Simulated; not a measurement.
# Pb: the effect of functional

Pb:

```
Pb
1.0
     0.00000    2.47502    2.47502
     2.47502    0.00000    2.47502
     2.47502    2.47502    0.00000
Pb
1
Direct
  0.00000 0.00000 0.00000
```

Alike in all runs:

```yaml
Program: an electronic-structure code
Task: band structure
Potentials_or_basis: all-electron LAPW, scalar-relativistic
Cutoff: 154 eV (chosen from the basis error)
Basis_error_allowed: 0.001 eV/atom
k_mesh: 9 × 9 × 9
Occupations: fermi-dirac, width 0.05 eV
Spin: no spin polarisation
```

Task: One run gave: pressure -0.6 GPa. Which functional did it use?
A. LDA
B. PBEsol
C. r2SCAN
D. PBE

Result: B.

| functional | pressure (GPa) |
| --- | --- |
| PBEsol | -0.6 |
| LDA | -2.2 |
| r2SCAN | 1.1 |
| PBE | 2.3 |

Time and hardware: 4 timed runs behind this needed 4.5 to 6.6 s of wall time each, on one thread of Arm Neoverse V2. The hosts were shared with other jobs. The program was a development build.
